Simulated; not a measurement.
# Ba2LaNbO6: what a change of hamiltonian.xc, scf.mixing.algorithm, scf.mixing.beta, scf.mixing.ndim, basis.xc_grid does

All numbers are calculated (PBE, no spin polarisation, no spin-orbit coupling; PAW set soft_2, 420 eV, k-mesh 4×4×4), not measured. These are the settings of the reference run.

Cell:

```
CELL_PARAMETERS angstrom
0.00000 4.37117 4.37117
4.37117 0.00000 4.37117
4.37117 4.37117 0.00000
ATOMIC_POSITIONS crystal
Ba 0.25000 0.25000 0.25000
Ba 0.75000 0.75000 0.75000
La 0.00000 0.00000 0.00000
Nb 0.50000 0.50000 0.50000
O 0.72942 0.27058 0.27058
O 0.27058 0.72942 0.72942
O 0.27058 0.72942 0.27058
O 0.72942 0.27058 0.72942
O 0.27058 0.27058 0.72942
O 0.72942 0.72942 0.27058
```

The reference run of this cell is solved again as a single point with these keys changed:

| key | reference run | changed run |
| --- | --- | --- |
| hamiltonian.xc | pbe | lda |
| scf.mixing.algorithm | not typed | broyden |
| scf.mixing.beta | not typed | 0.7 |
| scf.mixing.ndim | not typed | 8 |
| basis.xc_grid | not typed | 3 |

How far do the results move?



```
            quantity  reference run  changed run
      pressure (GPa)            0.0         -7.8
largest force (eV/Å)           0.00         0.21
gap on the mesh (eV)           3.08         2.99
```

The Hamiltonian isn't the same, so energies aren't compared. It took 7 iterations.

Caveats: a single point, atoms not relaxed again; semilocal functionals make gaps too small and can close them.

Of two timed runs behind this (inputs of 10 atoms), the shorter took 3.1 s of wall time and the longer 22 s, on 8 threads of Intel Xeon at 2.5 GHz (Skylake/Cascade Lake). Among them: PBE cell relaxation, 22 s. Launch command: `dft run input.yaml --threads 8 --pin off --max-ram 14336MiB --backend cpu --events-out ev --progress --plain --runs-dir out`. The hosts were shared, so the times are rough. The program was a development build.
